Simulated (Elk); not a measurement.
Crystal: AlP.

```
P Al
1.0
     0.00000    2.72550    2.72550
     2.72550    0.00000    2.72550
     2.72550    2.72550    0.00000
P Al
1 1
Direct
  0.75000 0.75000 0.75000
  0.00000 0.00000 0.00000
```

Base run:

| Item | Value |
| --- | --- |
| Program | Elk 11.2.3 (patched build) |
| Functional | LDA |
| Potentials or basis | APW+lo |
| rgkmax | 8 |
| k mesh | 8 × 8 × 8 |
| Occupations | fermi-dirac, width 0.05 eV |
| Spin | no spin polarisation |

Its results: band gap on the k mesh 1.44 eV, indirect (least direct gap 3.14 eV).

**Question.** The run is repeated on the same cell with these changes: functional from LDA to TB-mBJ. What comes out?

**Answer.** Band gap on the k mesh 2.34 eV, indirect (least direct gap 4.29 eV).

Caveats: some core charge leaks from the spheres; this is a model potential without an energy functional, so only levels have meaning (some runs).

Wall times with 2 atoms in the input: LDA band structure, 11 s; TB-mBJ band structure, 28 s. They ran on 4 threads of Arm Neoverse V2. Launch command: `OMP_NUM_THREADS=4 elk`. Each time covers all that its run computed. The hosts were shared with other jobs, which can slow a run.
